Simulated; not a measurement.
## Does relaxation matter for the field gradients of NbNO?

Start: an entry of the Crystallography Open Database (COD).

Space group P2_1/c (No. 14); a = 4.9700, b = 5.0330, c = 5.1930 Å, β = 100.23°.

| site | Wyckoff | site symmetry | x | y | z |
| --- | --- | --- | --- | --- | --- |
| Nb | 4e | 1 | 0.2911 | 0.0472 | 0.2151 |
| N | 4e | 1 | 0.4402 | 0.7546 | 0.4782 |
| O | 4e | 1 | 0.0636 | 0.3244 | 0.3476 |

One atom of each set is listed.

Method: Kohn–Sham DFT, PBE, plane waves and PAW, scalar-relativistic, 420 eV cutoff, Γ-centred 4×4×4 k-points, Fermi–Dirac smearing 0.02 eV.

The largest force at the start is 0.79 eV/Å. Relaxing the ions at fixed cell moves them by 0.024 Å at most (atom 2, Nb) and 0.017 Å rms.

| site | moved (Å) | first shell before | first shell after | V_zz before (10²¹ V/m²) | η before |
| --- | --- | --- | --- | --- | --- |
| Nb | 0.024 | 3 O at 1.99–2.14 Å, 4 N at 2.06–2.17 Å | 3 O at 1.99–2.16 Å, 4 N at 2.04–2.18 Å | -4.69 | 0.85 |
| N | 0.009 | 4 Nb at 2.06–2.17 Å | 4 Nb at 2.04–2.18 Å | 1.09 | 0.54 |
| O | 0.014 | 3 Nb at 1.99–2.14 Å | 3 Nb at 1.99–2.16 Å | -2.54 | 0.92 |

(1) How do the gradients change?

Results:

(1) 

```tsv
site	V_zz after	η after	change of V_zz
Nb	-5.04	0.85	-0.35
N	1.13	0.50	+0.04
O	-2.69	0.88	-0.15
```

The largest change of V_zz is on Nb, from -4.69 to -5.04. In per cent, |V_zz| changes by +8 on Nb, +4 on N, +6 on O (all sites that start above 0.5).

At this cell the PBE pressure is 5 GPa, so with PBE the cell would grow if it were relaxed. Without spin–orbit coupling (the program notes it for Nb) the gradients can shift by some per cent, and by up to a factor of two, as the program warns.

Time and hardware: of two timed runs behind this (inputs of 12 atoms), the shorter took 19 s of wall time and the longer 58 s, on one thread of Arm Neoverse V1. Launch command: `dft run input.yaml --threads 1 --pin off --max-ram 2560MiB --backend cpu --events-out ev --progress --plain --runs-dir out`. The hosts were shared, and the program was a development build.
